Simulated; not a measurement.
## Co2Ge (P6_3/mmc)

These are results of an electronic-structure code, DFT PBEsol, scalar-relativistic, plane waves, PAW, not measurements.

Plane waves to 420 eV, a k mesh through Γ of 12×12×8 on the computed 6-atom cell and Gaussian smearing (0.10 eV); no spin polarisation.

The structure is relaxed at this level of theory with its symmetry kept. Whether it is the stable form of this composition wasn't checked.

Space group P6_3/mmc (No. 194). a = 3.947 Å, b = 3.947 Å, c = 4.932 Å, α = 90.00°, β = 90.00°, γ = 120.00°
| atom | site | symmetry | x | y | z |
| --- | --- | --- | --- | --- | --- |
| Co | 2d | -6m2 | 0.6667 | 0.3333 | 0.2500 |
| Co | 2a | -3m. | 0.0000 | 0.0000 | 0.5000 |
| Ge | 2c | -6m2 | 0.3333 | 0.6667 | 0.2500 |

| Item | Value |
| --- | --- |
| Space group | P6_3/mmc (No. 194) |
| Volume per atom | 11.09 Å³ |
| Formation energy from the elements' standard states (uncorrected) | -0.156 eV/atom |
| Kohn–Sham band gap | none (metal) |
| Density of states at the Fermi level | 5.55 states/eV per cell |
| Löwdin character within 0.5 eV of the Fermi level | Co 3d 92 % |
| Bulk modulus | 230 GPa |
| Its pressure derivative | 4.7 |
| Bader charges (e) | Co (2 in the cell) -0.22, Co (2 in the cell) 0.02, Ge (2 in the cell) 0.19 |

Spin polarisation was left out, and a magnetic state may lie lower.

A ferromagnetic start lost its moments in a first run, so spin was left out; other magnetic orders weren't tried.

Time and hardware: 11 of the runs behind this (inputs of 2 to 6 atoms) needed 0.92 s to 4.1 min of wall time each (median 2.3 min), on 1 to 4 threads of Arm Neoverse N1 (where recorded). For example: PBEsol fixed-volume relaxation (7 runs), 2 to 2.5 min each on one thread; PBEsol single point, 4.1 min on one thread. Each time covers all that its run computed. Some hosts were shared with other jobs. The program was a development build.
